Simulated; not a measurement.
MnNi3: single point with PBE

Crystal: MnNi3.

```xyz
4
Lattice="3.5930 0.0000 0.0000 0.0000 3.5930 0.0000 0.0000 0.0000 3.5930" Properties=species:S:1:pos:R:3 pbc="T T T"
Ni    1.8055    1.7985    0.0116
Ni    1.7945    0.0408    1.7695
Ni   -0.0387    1.7986    1.7828
Mn   -0.0044    0.0045    0.0123
```

The cell isn't the ideal one: atoms moved at random, drawn with an rms of 0.05 Å.

| Quantity | Value |
| --- | --- |
| Program | unnamed code |
| Task | single point |
| Functional | PBE |
| Potentials or basis | built-in PAW |
| Cutoff | 420 eV (not typed: the program's choice for these potentials) |
| k mesh | 7 × 7 × 7 |
| Occupations | fermi-dirac, width 0.05 eV |
| Spin | collinear spin, ferromagnetic start |
| Starting moments | [1.0, 1.0, 1.0, 4.0] μB |

```yaml
Pressure: -3.7 GPa
Largest_force: 0.473 eV/Å
Band_gap_on_the_k_mesh: none (metal or under the smearing width)
Net_moment: 4.89 μB per cell
Absolute_moment: 5.36 μB per cell
Site_moments: Ni +0.58; Mn +3.21 μB
```

Forces in eV/Å, atoms in the order of the input:
```
Ni  -0.247  0.164 -0.252
Ni  -0.145 -0.321  0.316
Ni   0.346  0.162  0.191
Mn   0.047 -0.004 -0.255
```

Stress tensor (GPa, compression positive):
```
-3.70  0.12  0.10
 0.12 -3.71 -0.12
 0.10 -0.12 -3.70
```

Levels at points of the mesh, in eV from the Fermi level:
Spin up:
| k point | band 33 | band 34 | band 35 | band 36 | band 37 | band 38 | band 39 | band 40 | band 41 | band 42 |
| --- | --- | --- | --- | --- | --- | --- | --- | --- | --- | --- |
| (0.00, 0.00, 0.00) | -0.23 | -0.23 | 0.11 | 0.12 | 0.12 | 2.44 | 2.45 | 2.45 | 8.94 | 8.94 |
Spin down:
```csv
k point,band 29,band 30,band 31,band 32,band 33,band 34,band 35,band 36
"(0.00, 0.00, 0.00)",0.19,0.46,0.46,0.46,1.96,1.96,2.46,2.47
```

Run time: 100 s on 2 threads of Arm Neoverse V1, on a shared host, peak memory 0.8 GiB.
